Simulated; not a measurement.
**Co3Si (P6_3/mmc), clamped-ion strain scan**

Computed with an electronic-structure code, DFT PBEsol, scalar-relativistic, plane waves, PAW. Cutoff 420 eV, Γ-centred 12×12×10 k-points, Gaussian smearing of 0.15 eV. No spin polarisation. A magnetic state may lie lower. Energies are free energies at this smearing, counted from the undisturbed cell; pressure is positive in compression.

Reference structure (relaxed at this level; with this scan's settings it stands at 0.1 GPa; it needn't be the usual structure):

```yaml
crystal:
  lattice:
    - [4.88913, 0.00000, 0.00000]
    - [-2.44457, 4.23411, 0.00000]
    - [0.00000, 0.00000, 3.90407]
  atoms:
    - { symbol: Co, position: [0.16642, 0.33284, 0.75000] }
    - { symbol: Co, position: [0.66716, 0.83358, 0.75000] }
    - { symbol: Co, position: [0.16642, 0.83358, 0.75000] }
    - { symbol: Co, position: [0.83358, 0.66716, 0.25000] }
    - { symbol: Co, position: [0.33284, 0.16642, 0.25000] }
    - { symbol: Co, position: [0.83358, 0.16642, 0.25000] }
    - { symbol: Si, position: [0.66667, 0.33333, 0.75000] }
    - { symbol: Si, position: [0.33333, 0.66667, 0.25000] }
```

The cell is strained by ε times the Voigt pattern (0, 0, 0, 1, 0, 0) (xx, yy, zz, yz, xz, xy; engineering shear) with fractional coordinates fixed. The cell is metallic on the mesh throughout.

**Question.** Over the sampled range (-0.0400 to 0.0350), is the undisturbed cell the lowest point?

**Answer.** Yes, every other sampled point lies higher (or within rounding).

The scan:

| ε | ΔE (meV/atom) |
| --- | --- |
| -0.0400 | 4.9 |
| -0.0200 | 1.2 |
| 0.0000 | 0.0 |
| 0.0050 | 0.1 |
| 0.0100 | 0.3 |
| 0.0150 | 0.7 |
| 0.0250 | 1.9 |
| 0.0300 | 2.8 |
| 0.0350 | 3.8 |

Cost: 9 runs of about 4.9 core-minutes in all, on AMD EPYC 9R45 (Zen 5) (shared hosts).